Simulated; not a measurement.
What moves the pressure of LuAs?

```
CELL_PARAMETERS angstrom
0.00000 2.83819 2.83819
2.83819 0.00000 2.83819
2.83819 2.83819 0.00000
ATOMIC_POSITIONS crystal
Lu 0.50000 0.50000 0.50000
As 0.00000 0.00000 0.00000
```

Atoms are numbered in the order listed.

Structure from Materials Project entry mp-2017 (possibly hypothetical), not relaxed further.

All numbers below come from an electronic-structure code, DFT, r2SCAN, all-electron LAPW, scalar-relativistic.

Sampling and basis: a Γ-centred 10×10×10 k mesh, Fermi–Dirac smearing of 0.08 eV, basis error target 0.5 meV/atom, no spin polarisation.

Spin–orbit coupling is off unless a change turns it on.

In this reference run the pressure is 0.0 GPa (positive in compression). Each change below is made alone, on the same k mesh, with fractional coordinates held unless an atom is moved; x, y and z are the Cartesian axes.

**Question.** Order the changes by the shift of the pressure, most negative first.
A. atom 1 (Lu) moved by (0.1414, 0.1414, 0.0000) Å
B. equal xy, yz and zx engineering shear strains of +4 %
C. functional lda
D. functional pbe
E. volume scaled by 0.98
F. volume scaled by 1.02

**Answer.** C (-5.5 GPa), F (-1.6 GPa), B (0.0 GPa), D (+0.9 GPa), A (+1.4 GPa), E (+1.8 GPa).

Run times: 7 timed runs behind this (inputs of 2 atoms) took 22 s to 3.1 min of wall time each (median 26 s), on one thread of Arm Neoverse V1 or Arm Neoverse V2 (where recorded). Some hosts were shared, so the times are rough. The program was a development build.
